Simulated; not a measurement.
Debugging a single point of AlNi (distorted cell) (the Python package of the program (0.2.0)).

Contents of `alni.cif`:
```cif
data_AlNi
_cell_length_a 2.731156
_cell_length_b 2.702901
_cell_length_c 3.160218
_cell_angle_alpha 89.51138
_cell_angle_beta 89.17902
_cell_angle_gamma 91.71066
_symmetry_space_group_name_H-M 'P 1'
_symmetry_Int_Tables_number 1
loop_
_symmetry_equiv_pos_as_xyz
'x, y, z'
loop_
_atom_site_label
_atom_site_type_symbol
_atom_site_fract_x
_atom_site_fract_y
_atom_site_fract_z
Al1 Al    0.996740    0.995010    0.005500
Ni2 Ni    0.494660    0.500790    0.499770
```

Script `run_scf.py`:
```python
"""SCF run for AlNi, atoms off their sites."""

from pathlib import Path

import dft as az
from ase.io import read
import numpy as np
from pymatgen.core import Structure

atoms = read("alni.cif")
xtal = az.Crystal.from_ase(atoms).moments(Ni=1.0)

# functional, basis and sampling
calc = (
    xtal.calculation()
    .functional("pbesol")
    .basis(31 * az.Ry)
    .kpoints(mesh=(5, 5, 5))
    .occupations("cold", width=0.1)
    .spin("collinear")
    .scf(tolerance=1e-08, max_iterations=60)
    .mixing("anderson", beta=0.001, ndim=1)
    .cutoff_correction(756)
    .density()
    .potential()
    .electron_localization_function()
    .output_files(volumetric_format="npy")
    .band_table()
)
session = calc.session()
planned = session.plan(threads=1)
out = planned.execute()
r = out.report

print(f"free energy      {r['free_energy_ev']:.5f} eV")
print(f"per atom         {r['free_energy_ev'] / len(out.lattice.sites):.5f} eV")
print(f"SCF iterations   {r['n_iterations']}  (converged: {r['converged']})")

final = Structure(out.lattice.cell_ang, [s.symbol for s in out.lattice.sites], [s.position_frac for s in out.lattice.sites])
# count neighbours out to a fixed multiple of the shortest distance
for index, (site, neighbours) in enumerate(zip(final, final.get_all_neighbors(5.5))):
    first = min(n.nn_distance for n in neighbours)
    shell = [n for n in neighbours if n.nn_distance < 1.2 * first]
    mean = sum(n.nn_distance for n in shell) / len(shell)
    print(f"atom {index} {site.specie.symbol}: {len(shell)} neighbours within 1.2 of the shortest distance, mean {mean:.3f} A")

# estimate of what a larger basis would gain, without a second SCF
estimate = r.get("cutoff_correction")
if estimate:
    print("towards {} eV the energy would change by {:.2f} meV/atom".format(estimate["reference_ecutwfc_ev"], 1000 * estimate["energy_ev"] / len(out.lattice.sites)))

folder = Path(out.write_results("fields"))
print("densities in e/A^3, potentials in eV, ELF without unit")
for name in sorted(p.name for p in folder.glob("*.npy")):
    field = np.load(folder / name)
    print(f"{name:16s} {str(field.shape):16s} min {field.min():10.4f}  mean {field.mean():10.4f}  max {field.max():10.4f}")

print("energy terms (eV)")
for term, value in r["components"].items():
    if abs(value) > 1e-9:
        print(f"  {term:26s} {value:16.5f}")

fermi = r["fermi_energy_ev"]
print("levels less the Fermi level (eV) at the first k-points")
for k, levels in list(zip(r["kpoints_frac"], r["eigenvalues_ev"]))[:4]:
    print("k = ({:.3f}, {:.3f}, {:.3f})".format(*k))
    print("   ", " ".join(f"{e - fermi:.3f}" for e in levels))
```

Output of `python run_scf.py`:
```text
Traceback (most recent call last):
  File "run_scf.py", line 32, in <module>
    out = planned.execute()
dft.NonConvergedError: did not converge after 60 iterations: dr2 = 1.20e0 (threshold 1.00e-8), under the density mixer `anderson`; raise `scf.max_iter`, which need not help a stalled SCF, or adjust the mixing (`scf.mixing`) or, under a smearing, its width (`scf.occupations.width`, in either direction: another width is another result)
```

Find the fault and give the corrected script.

The fault: the mixing step is far too small. Mended:

```diff
--- before
+++ after
@@ -21,3 +21,2 @@
     .scf(tolerance=1e-08, max_iterations=60)
-    .mixing("anderson", beta=0.001, ndim=1)
     .cutoff_correction(756)
```

After the fix:

Running `python run_scf.py` prints:
```text
RunWarning: the starting moments were not kept: the SCF closed with an absolute magnetisation of 3.3e-6 μB, where they sum to 1 μB in size (1 site). That is at most 0.1 of that sum. Measured as dr2_m measures the in/out step, that magnetisation stands 2.1e-11 eV from none, at or under the dr2_threshold of 1.0e-8 eV: [...]
free energy      -6330.75942 eV
per atom         -3165.37971 eV
SCF iterations   22  (converged: True)
atom 0 Al: 12 neighbours within 1.2 of the shortest distance, mean 2.564 A
atom 1 Ni: 12 neighbours within 1.2 of the shortest distance, mean 2.564 A
towards 756.0 eV the energy would change by -1.30 meV/atom
densities in e/A^3, potentials in eV, ELF without unit
elf.npy          (20, 20, 24)     min     0.0122  mean     0.3534  max     0.7296
elf_dn.npy       (20, 20, 24)     min     0.0122  mean     0.3534  max     0.7296
elf_up.npy       (20, 20, 24)     min     0.0122  mean     0.3534  max     0.7296
rho.npy          (20, 20, 24)     min     0.0593  mean     0.9007  max    60.6052
rho_spin.npy     (20, 20, 24)     min    -0.0000  mean     0.0000  max     0.0000
v_es.npy         (20, 20, 24)     min   -64.5008  mean     5.8826  max    16.3392
v_tot_dn.npy     (20, 20, 24)     min   -90.5903  mean    -5.9711  max     6.4270
v_tot_up.npy     (20, 20, 24)     min   -90.5903  mean    -5.9711  max     6.4270
energy terms (eV)
  e_band                           -331.16478
  e_kinetic                         312.00172
  e_local                         -4434.02222
  e_nonlocal                        647.76223
  e_hartree                        1907.79241
  e_xc                             -126.08138
  e_vxc                            -141.36348
  e_paw                           -2051.88746
  e_vpaw                           -531.12837
  e_augmentation_tail                 0.00049
  e_ewald                         -2586.54251
  e_core_change                       0.21643
  e_smearing                          0.00086
levels less the Fermi level (eV) at the first k-points
k = (0.000, 0.000, 0.000)
    -103.084 -63.641 -63.620 -63.608 -11.288 -3.480 -3.332 -1.691 -1.609 -1.309 2.360 6.843 7.360 7.812 8.838
k = (0.000, 0.000, 0.200)
    -103.084 -63.641 -63.622 -63.608 -10.679 -3.963 -3.242 -1.831 -1.740 -1.298 -0.030 8.101 8.530 8.758 10.223
k = (0.000, 0.000, 0.400)
    -103.084 -63.641 -63.626 -63.607 -8.935 -6.198 -3.090 -2.043 -1.938 -1.304 -1.272 8.552 10.123 10.533 13.073
k = (0.000, 0.200, 0.000)
    -103.083 -63.657 -63.619 -63.607 -10.460 -3.346 -3.215 -2.182 -1.615 -1.591 2.881 3.577 7.169 8.319 11.583
```
(Warnings from the package without file and line, shortened.)

Absolute energies stand on the zero of these potentials, so only differences at equal settings mean something. The SCF didn't keep the moments it started from (some shrank, vanished or turned); what is printed is the state reached. The energy terms are those on the plane-wave grid, with the one-centre PAW part apart; e_band, e_vxc and e_vpaw aren't summands of the total. The levels shown are those of the first spin channel. For a metal this k-point mesh is coarse: on a finer one energies can move by several to tens of meV an atom and pressures by half a GPa or more, differences at one mesh by less. Densities and potentials on the grid are those of the valence electrons, and inside the cores they hang on the potentials used. The cell is a database structure, distorted on purpose. Levels are Kohn-Sham eigenvalues on this mesh. Timing: 12 s on 1 thread of Arm Neoverse V2 (shared host), peak memory 0.46 GiB.

(Lines on the test bed's own set-up are left out of the output.)
